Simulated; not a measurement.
Crystal: MnIr.

```
Ir Mn
1.0
     2.72590    0.00000    0.00000
     0.00000    2.72590    0.00000
     0.00000    0.00000    3.64300
Ir Mn
1 1
Cartesian
  0.0000 0.0000 0.0000
  1.3629 1.3629 1.8215
```

Base run:

* Program: an electronic-structure code
* Functional: PBEsol
* Potentials or basis: built-in PAW
* Cutoff: 420 eV (not typed: the program's choice for these potentials)
* k mesh: 8 × 8 × 6
* Occupations: fermi-dirac, width 0.05 eV
* Spin: collinear spin, ferromagnetic start
* Starting moments: [0.4434782609, 2.9565217391] μB
* Fixed moment: 3.4 μB

Its results: pressure -2.5 GPa; site moments Ir +0.19; Mn +3.10 μB.

Q: The run is repeated on the same cell with these changes: fixed moment from 3.4 μB to 6.9 μB; moments at the start from [0.44, 2.96] to [0.9, 6.0]. What comes out?

A: Pressure 50.2 GPa; site moments Ir +1.86; Mn +4.31 μB.

Caveats: the total moment is fixed, so each spin has its own Fermi level; the PAW data sets come from PBE, with cores solved anew for the run's functional, which leaves a small shift of forces and pressure; the thresholds are loose for stress; the pressure on the cell as given is tens of GPa (some runs).

Timing: of two timed runs behind this (PBEsol single point; inputs of 2 atoms), the shorter took 2.7 s of wall time and the longer 3.3 s, on 2 threads of Arm Neoverse V2. The hosts were shared with other jobs. The program was a development build.
